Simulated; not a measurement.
**Li₂SnH₆O₆ — ¹⁷O NMR of the central transition**

Cell: a computed structure from the Materials Project (it need not be an observed phase), taken as it stands.

Space group P2_1/c (No. 14); a = 5.2310, b = 5.6332, c = 10.0886 Å, β = 114.10°.

| site | Wyckoff | site symmetry | x | y | z |
| --- | --- | --- | --- | --- | --- |
| Li | 4e | 1 | 0.0636 | 0.7305 | 0.6581 |
| Sn | 2b | -1 | 0.5000 | 0.0000 | 0.0000 |
| H7 | 4e | 1 | 0.0033 | 0.8225 | 0.8794 |
| H11 | 4e | 1 | 0.3331 | 0.4207 | 0.0626 |
| H15 | 4e | 1 | 0.5584 | 0.7530 | 0.2309 |
| O19 | 4e | 1 | 0.1140 | 0.9064 | 0.8342 |
| O23 | 4e | 1 | 0.2561 | 0.2584 | 0.0488 |
| O27 | 4e | 1 | 0.4139 | 0.7544 | 0.1308 |

One atom of each set is listed.

The numbers come from a DFT calculation (r2SCAN, plane waves and PAW, scalar-relativistic, 500 eV cutoff, Γ-centred 4×4×3 k-points, Fermi–Dirac smearing 0.02 eV).

¹⁷O has I = 5/2 and Q = -25.58 mb (Pyykkö 2018); at 7.05 T its Larmor frequency is ν₀ = 40.7 MHz. Only the quadrupole interaction is simulated: positions count from each site's isotropic chemical shift, and shift anisotropy, dipolar and J coupling are left out.

Question: What does the ¹⁷O spectrum (static powder) show for each site?

Answer: 

```csv
site,first shell,C_Q (MHz),η,P_Q (MHz),δ_QIS (ppm),breadth (kHz)
O19,"1 H at 0.99 Å, 2 Li at 1.96–2.06 Å, 1 Sn at 2.10 Å",-6.42,0.83,7.12,-184,55.7
O23,"1 H at 0.99 Å, 1 Li at 2.08 Å, 1 Sn at 2.12 Å; also 2 H at 1.84–2.03 Å, 1 Li at 3.27 Å",-6.59,0.72,7.14,-185,55.2
O27,"1 H at 0.98 Å, 1 Li at 1.96 Å, 1 Sn at 2.08 Å; also 1 H at 1.99 Å",-6.88,0.84,7.65,-212,64.2
```

δ_QIS = −(ν_Q²/30ν₀²)[I(I+1) − 3/4](1 + η²/3) × 10⁶ ppm with ν_Q = 3|C_Q|/[2I(2I−1)]; it falls as 1/B₀² in ppm, and the breadth as 1/B₀ in kHz.

At O23 V_zz points along its shortest bond, to H (within 12°).

At this cell the r2SCAN pressure is -5 GPa, so with r2SCAN the cell would shrink if it were relaxed. The entry's cell may itself be off. The largest force is 0.5 eV/Å, so the atoms aren't at the calculated equilibrium and relaxing them would move these values. Without spin–orbit coupling (the program notes it for Sn) the gradients can shift by some per cent, and by up to a factor of two, as the program warns.

The run took 2.1 min of wall time (2.1 min of CPU time) and 1.3 GiB at its peak, on 1 thread of Arm Neoverse V1 (aarch64; 8 cores open to the job, memory cap 2.5 GiB, no GPU), a shared host with a load of 0.8 a core.
